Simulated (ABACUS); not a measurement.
The system is TiClO.

```xyz
6
Lattice="3.3800 0.0000 0.0000 0.0000 3.7900 0.0000 0.0000 0.0000 8.0300" Properties=species:S:1:pos:R:3 pbc="T T T"
Ti    1.6900    0.0000    7.0503
Ti    0.0000    1.8950    0.9797
Cl    0.0000    0.0000    5.4604
Cl    1.6900    1.8950    2.5696
O     0.0000    0.0000    0.5220
O     1.6900    1.8950    7.5080
```

Base run:

- Program: ABACUS 3.10.1
- Functional: r2SCAN
- Potentials or basis: SG15 ONCV 1.2 PBE
- Cutoff: 1361 eV
- Density cutoff: 5442 eV
- Basis: DZP LCAO (the cutoffs set its grid)
- k mesh: 8 × 7 × 4
- Occupations: fermi-dirac, width 0.05 eV
- Spin: no spin polarisation

Its results: band gap on the k mesh none (metal or under the smearing width); pressure 1.0 GPa; largest force 1.940 eV/Å.

Question: The run is repeated on the same cell with these changes: functional from r2SCAN to LDA. What comes out?

Answer: Band gap on the k mesh none (metal or under the smearing width); pressure -3.1 GPa; largest force 2.151 eV/Å.

Caveats: the atomic orbitals were generated for these runs and aren't a published set; the potentials were made for another functional, which shifts forces and pressure; the cell's inner coordinates are idealised or old, which leaves forces on the atoms; the basis of atomic orbitals isn't converged, which shifts pressures, moduli and gaps; semilocal functionals often make such compounds metallic where correlation or magnetic order opens a gap, which also shifts bond lengths.

Wall time of the runs with 6 atoms in the input: LDA single point, 10 s; r2SCAN single point, 31 s. They ran on 4 MPI ranks of AMD EPYC 9R45 (Zen 5). Launch command: `OMP_NUM_THREADS=1 mpirun -np 4 abacus > log`. This isn't a like-for-like benchmark. The hosts were shared with other jobs.
